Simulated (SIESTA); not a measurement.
Runs of SIESTA 5.4.2 on AlRh. Symmetry: Pm-3m, No. 221, cubic system. The conventional cell has a = 2.977 Å, b = 2.977 Å, c = 2.977 Å, α = 90.00°, β = 90.00°, γ = 90.00°. Rh (site symmetry m-3m) has 8 Al at 2.58 Å as nearest neighbours. Al (site symmetry m-3m) has 8 Rh at 2.58 Å as nearest neighbours. The cell comes from a database or a generator and needn't be the stable form of this composition.

| task | level | potentials or basis | cell | k mesh | force tolerance | optimiser | stress tolerance (GPa) | displacement | grid cutoff | gap on the mesh (eV) | pressure (GPa) | relaxed volume (Å³/atom) |
| --- | --- | --- | --- | --- | --- | --- | --- | --- | --- | --- | --- | --- |
| relaxation of cell and atoms | PBE | SG15 1.2 with PseudoDojo 0.4 standard (PBE files), DZP (energy shift 0.003 Ry; two zetas on semicore shells) | relaxed | 6 × 6 × 6 | 0.01 eV/Å | - | - | - | 800 Ry | none | 0.0 | 13.60 |
| relaxation of cell and atoms | PBE | SPMS 1.0 (PBE files) or PseudoDojo by element, DZP (energy shift 0.003 Ry; two zetas on semicore shells) | relaxed | 6 × 6 × 6 | 0.01 eV/Å | - | - | - | 800 Ry | none | 0.0 | 13.53 |
| relaxation of cell and atoms | PBE | PseudoDojo 0.4 stringent (PBE files), DZP (energy shift 0.003 Ry; two zetas on semicore shells) | relaxed | 6 × 6 × 6 | 0.01 eV/Å | - | - | - | 800 Ry | none | 0.1 | 13.60 |
| relaxation of cell and atoms | PBE | PseudoDojo 0.5 standard (PBE files), DZP (energy shift 0.003 Ry; two zetas on semicore shells) | relaxed | 6 × 6 × 6 | 0.01 eV/Å | - | - | - | 800 Ry | none | 0.1 | 13.60 |
| relaxation of cell and atoms | PBEsol | PseudoDojo 0.4 standard (PBEsol files), DZP (energy shift 0.003 Ry; two zetas on semicore shells) | relaxed | 7 × 7 × 7 | 0.01 eV/Å | Broyden | 0.05 | - | 1200 Ry | none | 0.0 | (a) |
| relaxation of cell and atoms | PBE | unnamed code (PBE files), DZP (energy shift 0.003 Ry; two zetas on semicore shells) | relaxed | 6 × 6 × 6 | 0.01 eV/Å | - | - | - | 800 Ry | none | -0.1 | 13.71 |
| relaxation of cell and atoms | PBE | PseudoDojo 0.4 standard (PBE files), DZP (energy shift 0.003 Ry; two zetas on semicore shells) | relaxed | 6 × 6 × 6 | 0.01 eV/Å | - | - | - | 800 Ry | none | 0.1 | 13.60 |

Alike in all rows: no spin polarisation; smearing fermi-dirac 0.05 eV; energy shift 0.003 Ry.

Task: Fill in the values left out.

Result: (a) 13.19.

Caveats: the basis of atomic orbitals isn't converged, which shifts pressures, moduli and gaps; short orbitals over semicore shells can move pressures by several GPa (some runs); the valence orbitals were made in a potential fitted to the semicore shell under them, which widens gaps by tenths of an eV or more (some runs).

A k mesh can miss the band edges, and the runs leave out spin-orbit coupling on Rh.

A gap of «none» marks a metal or a gap under the smearing width.

Wall times with 2 atoms in the input: PBE cell relaxation (6 runs), 2.3 to 4 min each on one thread of AMD EPYC 9R45 (Zen 5); PBEsol cell relaxation, 5 min on one thread of Intel Xeon 6975P-C (Granite Rapids). Launch command of the longest: `siesta AlRh.fdf > AlRh.out 2>&1`. This isn't a like-for-like benchmark. The hosts were shared with other jobs.
